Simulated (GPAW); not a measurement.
Runs of GPAW 26.7.0 on CdSe (Cadmoselite). It takes space group P6_3mc (No. 186, hexagonal). Conventional cell: a = 4.300 Å, b = 4.300 Å, c = 7.020 Å, α = 90.00°, β = 90.00°, γ = 120.00°. Cd (site symmetry 3m) has 4 Se at 2.61 to 2.70 Å as nearest neighbours. Se (site symmetry 3m) has 4 Cd at 2.61 to 2.70 Å as nearest neighbours. 

```tsv
task	level	potentials or basis	spin	cell	band path	band points	spin axis theta (degrees)	spin axis phi (degrees)	optimizer	gap on the mesh (eV)	pressure (GPa)	largest force (eV/Å)
band structure	vdW-DF2	GPAW PAW data sets (gpaw-data 1.2.1), pw	SOC, no magnetisation	as given	GMKGALHA,LM,KH	80	0	0	-	(a)	-	0.34
band structure	r2SCAN	GPAW PAW data sets (gpaw-data 1.2.1), pw	SOC, no magnetisation	as given	GMKGALHA,LM,KH	80	0	0	-	1.05	1.5	0.28
relaxation of cell and atoms	BP86	PAW data sets generated in the run's folder for this functional, pw	off	relaxed to 1 GPa	-	-	-	-	BFGS	0.51	1.0	-
band structure	LDA	the program's PAW data sets (release 1.2.1) made for this functional, pw	SOC, no magnetisation	as given	GMKGALHA,LM,KH	60	54.7	45	-	0.29	-2.0	0.26
band structure	RPBE	the program's PAW data sets (release 1.2.1) made for this functional, pw	SOC, no magnetisation	as given	GMKGALHA,LM,KH	80	90	45	-	0.75	4.8	(b)
single point	TB-mBJ	GPAW PAW data sets for LDA (gpaw-data 1.2.1), pw	off	as given	-	-	-	-	-	2.02	-	-
relaxation of cell and atoms	MS2	GPAW PAW data sets (gpaw-data 1.2.1), pw	off	relaxed to 5 GPa	-	-	-	-	BFGS	1.13	5.0	-
relaxation of cell and atoms	revTPSS+D3	GPAW PAW data sets (gpaw-data 1.2.1), pw	off	relaxed to -2 GPa	-	-	-	-	BFGS	(c)	-2.1	0.05
```

Alike in all rows: k mesh 5 × 5 × 3; cutoff (eV) 600; smearing fermi-dirac 0.05 eV.

Problem. Estimate the missing entries.

Solution. (a) 0.37; (b) 0.29; (c) 0.88.

Caveats: the PAW data sets were made with another functional, which shifts forces and pressure a little (some runs); spin-orbit coupling was added after a scalar SCF, so levels and gaps hold it while energy, forces, pressure and moments don't (some runs); this program's spin-orbit splittings come out too wide for heavy elements (some runs); the real-space grid changes only in steps as the cell moves (some runs); a model potential gives levels but no total energy (some runs).

A k mesh can miss the band edges, and rows without SOC leave out spin-orbit coupling on Cd, Se.

Runs at the PBE level aren't shown here.

Time and hardware: 8 timed runs behind this (inputs of 4 atoms) needed 81 s to 27 min of wall time each (median 3.1 min), on one thread of various Arm Neoverse and Intel Xeon processors. For example: TB-mBJ single point, 81 s; LDA band structure, 94 s; RPBE band structure, 3.1 min; revTPSS+D3 cell relaxation, 3.2 min; r2SCAN band structure, 4.5 min; MS2 cell relaxation, 27 min. This isn't a like-for-like benchmark. The hosts were shared with other jobs.
